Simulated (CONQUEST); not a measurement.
A run of CONQUEST 1.3:

File Conquest_input:

```
IO.Title NiO2
IO.Coordinates coords.dat
IO.FractionalAtomicCoords T
IO.Iprint 2
IO.Iprint_init 1
General.NumberOfSpecies 3
General.PseudopotentialType hamann
General.FunctionalType -106131
General.DifferentFunctional T
AtomMove.TypeOfRun static
AtomMove.FullStress T
Grid.GridCutoff 150
DM.SolutionMethod diagon
Diag.MPMesh T
Diag.GammaCentred T
Diag.MPMeshX 7
Diag.MPMeshY 4
Diag.MPMeshZ 4
Diag.kT 0.00367493
minE.SCTolerance 1e-6
Basis.MultisiteSF T
Multisite.LFD T
Multisite.Smear T
SC.MaxIters 100
IO.AtomChargeOutput T
Spin.SpinPolarised T
Spin.FixSpin F
SC.LinearMixingFactor 0.3
SC.MaxPulay 8
General.PartitionMethod Hilbert
SC.WaveDependentMetric T
IO.DumpChargeDensity T
IO.DumpTotPot T
%block ChemicalSpeciesLabel
1 58.690 Ni_1
2 58.690 Ni_2
3 16.000 O
%endblock
%block Ni_1
Atom.SpinNeUp 9.5000
Atom.SpinNeDn 8.5000
Atom.NumberOfSupports 10
Atom.MultisiteRange 10
Atom.LFDRange 10
%endblock
%block Ni_2
Atom.SpinNeUp 8.5000
Atom.SpinNeDn 9.5000
Atom.NumberOfSupports 10
Atom.MultisiteRange 10
Atom.LFDRange 10
%endblock
%block O
Atom.SpinNeUp 3.0000
Atom.SpinNeDn 3.0000
Atom.NumberOfSupports 4
Atom.MultisiteRange 10
Atom.LFDRange 10
%endblock
```

The input coords.dat:

```
    5.2889312074     0.0000000000     0.0000000000
    0.0000000000     8.7272711388     0.0000000000
    0.0000000000     0.0000000000     9.1606975700
6
  0.4992140000   0.4919330000   0.4895440000 1 T T T
  0.9992140000   0.4919330000   0.9895440000 2 T T T
  0.0011710000   0.3006580000   0.6810640000 3 T T T
  0.5011710000   0.3006580000   0.1810640000 3 T T T
  0.4681870000   0.6820020000   0.8449020000 3 T T T
  0.9681870000   0.6820020000   0.3449020000 3 T T T
```

Potentials or basis: PseudoDojo NC PBE, DZP, multi-site functions of range 10 bohr, grid cutoff 150 Ha.

Command:

```bash
$ Conquest
```

Hardware: 1 thread of Intel(R) Xeon(R) Platinum 8488C (Sapphire Rapids), with other jobs on the host.

How long does it take, and how much memory?

It took 7.4 min on 1 thread of Intel(R) Xeon(R) Platinum 8488C (Sapphire Rapids), on a shared host, peak memory 1.2 GiB. Counts: scf iterations 15, k points 58, basis 90.
